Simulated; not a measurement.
Crystal: VSe2.

```
Se V
1.0
     3.35500    0.00000    0.00000
    -1.67750    2.90552    0.00000
     0.00000    0.00000    6.13400
Se V
2 1
Direct
  0.66667 0.33333 0.75000
  0.33333 0.66667 0.25000
  0.00000 0.00000 0.00000
```

- Program: an electronic-structure code
- Task: relaxation of cell and atoms
- Functional: PBE
- Dispersion: D4
- Potentials or basis: built-in PAW
- Cutoff: 420 eV (not typed: the program's choice for these potentials)
- k mesh: 9 × 9 × 5
- Occupations: fermi-dirac, width 0.05 eV
- Spin: collinear spin, ferromagnetic start
- Starting moments: [0.0, 0.0, 2.0] μB

At the start: volume 19.93 Å³/atom.

Where does the relaxation end?

It ends after 5 steps and the volume is 19.24 Å³/atom (-3.5 %); space group P-3m1 (No. 164, to 0.05 Å); moment 0.59 μB per cell.

The path:
```
step  energy change (eV)  largest force (eV/Å)  volume (Å³)
   1              0.0000                0.3579        59.79
   2             -0.0204                0.0124        57.98
   3             -0.0206                0.0081        57.76
   4             -0.0206                0.0004        57.73
   5             -0.0202                0.0003        57.73
```

Final structure:
```yaml
crystal:
  lattice:
    - [3.31298, 0.00000, 0.00000]
    - [-1.65649, 2.86912, 0.00000]
    - [0.00000, 0.00000, 6.07350]
  atoms:
    - { symbol: Se, position: [0.66667, 0.33333, 0.74130] }
    - { symbol: Se, position: [0.33333, 0.66667, 0.25870] }
    - { symbol: V, position: [0.00000, 0.00000, 0.00000] }
```

Caveat: the plane-wave basis is chosen anew once the cell has moved, so the energies of steps on either side of that aren't comparable.

The PBE+D4 cell relaxation behind this (3 atoms in its input) needed 25 s of wall time on 2 threads of Intel Xeon Platinum 8488C (Sapphire Rapids), with a peak memory of 0.51 GiB. The command was `dft run input.yaml --threads 2 --pin off --max-ram 5632MiB --backend cpu --events-out ev --progress --plain --runs-dir out`. The host was shared, and the program was a development build.
